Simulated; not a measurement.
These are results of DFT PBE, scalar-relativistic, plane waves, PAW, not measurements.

Plane waves to 420 eV, a k mesh through Γ of 10×8×8 on the computed 4-atom cell and Gaussian smearing (0.10 eV); no spin polarisation.

Structure with the computed forces (eV/Å) in the last three columns:

```xyz
4
Lattice="0.0466 3.8240 3.5338 3.7445 -0.0435 3.6239 3.7273 3.8970 -0.0264" Properties=species:S:1:pos:R:3:forces:R:3 pbc="T T T" pressure_GPa=1.66
Na    1.8557    1.9050    1.8132    0.0820    0.0450   -0.0570
Na    5.6038    5.7351    5.2978    0.1000    0.0550    0.1210
Na    3.7517    3.8734    3.5480   -0.0240   -0.0720    0.0170
Al    0.0664    0.0027    0.0379   -0.1590   -0.0280   -0.0820
```

Stress tensor (GPa, compression positive):

```
 1.57 -0.13 -0.20
-0.13  1.66  0.51
-0.20  0.51  1.76
```

Time and hardware: the PBE single point behind this (4 atoms in its input) needed 84 s of wall time on one thread (processor not recorded). The program was a development build.
